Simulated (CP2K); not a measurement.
Runs of CP2K 2026.2 on Ti2Pd. The structure is tetragonal, space group I4/mmm (No. 139). Conventional cell: a = 3.090 Å, b = 3.090 Å, c = 10.054 Å, α = 90.00°, β = 90.00°, γ = 90.00°. Around Pd (site symmetry 4/mmm) lie 8 Ti at 2.71 Å and 4 Pd at 3.09 Å. Ti (site symmetry 4mm) is surrounded by 4 Pd at 2.71 Å and 8 Ti at 2.84 to 3.09 Å. 

```csv
level,cutoff radius of the dispersion sum (A),gap on the mesh (eV),pressure (GPa),largest force (eV/Å)
PBEsol+D4,20,none,(b),0.64
PBEsol,-,none,(a),0.64
PBEsol+D3(BJ)+ATM,20,none,-7.9,0.64
PBEsol+D3,20,none,-7.6,0.71
PBEsol+D3(BJ),20,none,-9.1,0.64
```

Alike in all rows: task single point; potentials or basis POTENTIAL_UZH Pd GTH-PBE-q18, Ti GTH-PBE-q12; TZVP-MOLOPT-PBE-GTH basis; no spin polarisation; cell as given; k mesh 12 × 12 × 12; smearing fermi-dirac 0.05 eV.

Question: Fill in the values left out.

Answer: (a) -2.8; (b) -4.3.

Caveats: the potentials were made for another functional, which shifts forces and pressure; the basis of atomic orbitals isn't converged, which shifts pressures, moduli and gaps; pairwise dispersion overbinds metals, which lowers pressure and volume (some runs).

A k mesh can miss the band edges, and the runs leave out spin-orbit coupling on Pd.

A gap of «none» marks a metal or a gap under the smearing width.

Run times: 5 timed runs behind this (inputs of 3 atoms) took 7 to 8.3 min of wall time each (median 7.8 min), on one thread of Intel Xeon Platinum 8488C (Sapphire Rapids). Among them: PBEsol single point, 7 min; PBEsol+D3 single point, 7.8 min; PBEsol+D3(BJ) single point, 7.8 min; PBEsol+D4 single point, 7.9 min. This isn't a like-for-like benchmark. The hosts were shared, so the times are rough.
